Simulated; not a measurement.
## A vibration from a frozen displacement in ScPd

Level of theory: DFT r2SCAN, scalar-relativistic, plane waves, PAW. The runs took a 500 eV cutoff, a Γ-centred 14×14×14 mesh and Gaussian smearing (0.15 eV). No spin polarisation. Energies are free energies at this smearing, counted from the undisturbed cell; pressure is positive in compression.

Zero of the scan (as given, not relaxed at this level; it stands at 1.2 GPa, and it needn't be the usual structure):

```yaml
crystal:
  lattice:
    - [3.28300, 0.00000, 0.00000]
    - [0.00000, 3.28300, 0.00000]
    - [0.00000, 0.00000, 3.28300]
  atoms:
    - { symbol: Sc, position: [0.50000, 0.50000, 0.50000] }
    - { symbol: Pd, position: [0.00000, 0.00000, 0.00000] }
```

Every Sc atom is moved by x along the Cartesian unit vector (-0.577, -0.577, -0.577); the cell and all other atoms stay fixed. The cell's volume is 35.38 Å³; the moved atoms weigh 44.956 u together and the others 106.420 u. Some rows repeat others by symmetry and weren't run.

```
  x (Å)  ΔE (meV/cell) total force on the moved atoms along the move (eV/Å) pressure (GPa)
-0.5000         505.59                                                2.4678          9.8559
-0.4375         367.26                                                1.9728          7.6769
-0.3750         257.39                                                1.5549          5.8613
-0.3125         171.56                                                1.2015          4.3834
-0.2500         106.11                                                0.9008          3.2159
-0.1875          58.10                                                0.6412          2.3344
-0.1250          25.33                                                0.4115          1.7190
-0.0625           6.26                                                0.2011          1.3551
 0.0000           0.00                                                0.0000          1.2346
 0.0625           6.26                                               -0.2011          1.3551
 0.1250          25.33                                               -0.4115          1.7190
 0.1875          58.10                                               -0.6412          2.3344
 0.2500         106.11                                               -0.9008          3.2159
 0.3125         171.56                                               -1.2015          4.3834
 0.3750         257.39                                               -1.5549          5.8613
 0.4375         367.26                                               -1.9728          7.6769
 0.5000         505.59                                               -2.4678          9.8559
```

Question: What frequency belongs to this motion?

Answer: The force constant is k = −dF/dx = 3.217 eV/Å², from the parabola through x = -0.0625, 0 and 0.0625. In every cell the moved atoms swing against the rest, so the mass is μ = m₁m₂/(m₁ + m₂) = 31.605 u, and ν̃ = 521.5 cm⁻¹ × √(|k|/μ) = 166 cm⁻¹, at this cell's pressure of 1.2 GPa. To first order in x, and within 1 %, the force on every atom lies along the move and, within each of the two groups, in proportion to the atom's mass, so this is itself a mode at the zone centre of this cell.

Question: How far does the harmonic law reach?

Answer: At x = -0.500 Å, kx²/2 = 402.18 meV against the computed 505.59 meV (+25.7 %): the well stiffens in this direction at large amplitude.

Question: The pressure changes with x². What does that say about the frequency under compression?

Answer: With E = k(V)x²/2, k ∝ V^(−2γ) and x scaling with the cell as V^(1/3), P − P0 = −∂E/∂V = (2γ − 2/3) ΔE/V. At x = 0.1250 Å, V(P − P0) = 35.38 × 0.48445 / 160.2 eV = 106.99 meV and ΔE = 25.33 meV, so γ = 1/3 + V(P − P0)/(2ΔE) = 2.45. This is the Grüneisen parameter of the motion under uniform scaling of the cell: shrinking the cell evenly by 1 % in volume raises the frequency by about 2.45 %.

In a metal these slopes depend on the k mesh and the smearing.

Run times: 9 of the runs behind this (r2SCAN single point; inputs of 2 atoms) took 8.9 to 73 s of wall time each (median 55 s), on one thread of Arm Neoverse N1 or Arm Neoverse V1. Launch command: `dft run input.yaml --threads 1 --pin off --max-ram 2560MiB --backend cpu --events-out ev --progress --plain --runs-dir out`. The hosts were shared, so the times are rough. The program was a development build.
